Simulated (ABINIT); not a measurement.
Runs of ABINIT 10.8.3 (patched build) on LaGe3Rh. Symmetry: I4mm, No. 107, tetragonal system. The conventional cell has a = 4.432 Å, b = 4.432 Å, c = 10.101 Å, α = 90.00°, β = 90.00°, γ = 90.00°. La (site symmetry 4mm) is surrounded by 12 Ge at 3.23 to 3.46 Å and 5 Rh at 3.43 to 3.53 Å. Around Rh (site symmetry 4mm) lie 5 Ge at 2.41 to 2.45 Å. Around Ge (site symmetry 4mm) lie 1 Rh at 2.41 Å and 4 Ge at 2.73 Å. Ge (site symmetry 2mm) is surrounded by 2 Rh at 2.45 Å and 2 Ge at 2.73 Å. The cell is a database's computed one.

```csv
level,potentials or basis,k mesh,cutoff (eV),fine-grid cutoff,gap on the mesh (eV),pressure (GPa),largest force (eV/Å)
PBEsol,JTH PAW PBE v2.0,4 × 4 × 4,599,1197.3 eV,none,-2.8,0.27
PBE,JTH PAW PBE v2.0,5 × 5 × 5,599,1197.3 eV,none,(b),0.11
LDA,JTH PAW LDA v2.0,4 × 4 × 4,680,1278.94 eV,none,-5.1,(d)
PBE,JTH PAW PBE v2.0,4 × 4 × 4,599,1197.3 eV,none,1.7,0.22
PBEsol,JTH PAW PBE v2.0,5 × 5 × 5,599,1197.3 eV,none,(c),(a)
LDA,JTH PAW LDA v2.0,5 × 5 × 5,680,1278.94 eV,none,-4.9,0.18
```

Alike in all rows: task single point; no spin polarisation; cell as given; smearing fermi-dirac 0.05 eV; the mesh is coarse, so values aren't converged.

Q: Fill in the values left out.

A: (a) 0.10; (b) 1.9; (c) -2.6; (d) 0.33.

Caveats: all runs use coarse meshes; the PAW data sets were made with another functional, which shifts forces and pressure a little (some runs).

A k mesh can miss the band edges, and the runs leave out spin-orbit coupling on Ge, La, Rh.

A gap of «none» marks a metal or a gap under the smearing width.

Wall times with 5 atoms in the input: PBE single point (2 runs), 4.7 to 6.8 min each; PBEsol single point (2 runs), 5.5 to 7.1 min each; LDA single point (2 runs), 7.4 to 12 min each. They ran on one thread of Intel Xeon at 2.7 GHz. Launch command: `abinit run.abi > log 2>&1`. The times give a sense of scale, and aren't a controlled comparison. The hosts were shared, so the times are rough.
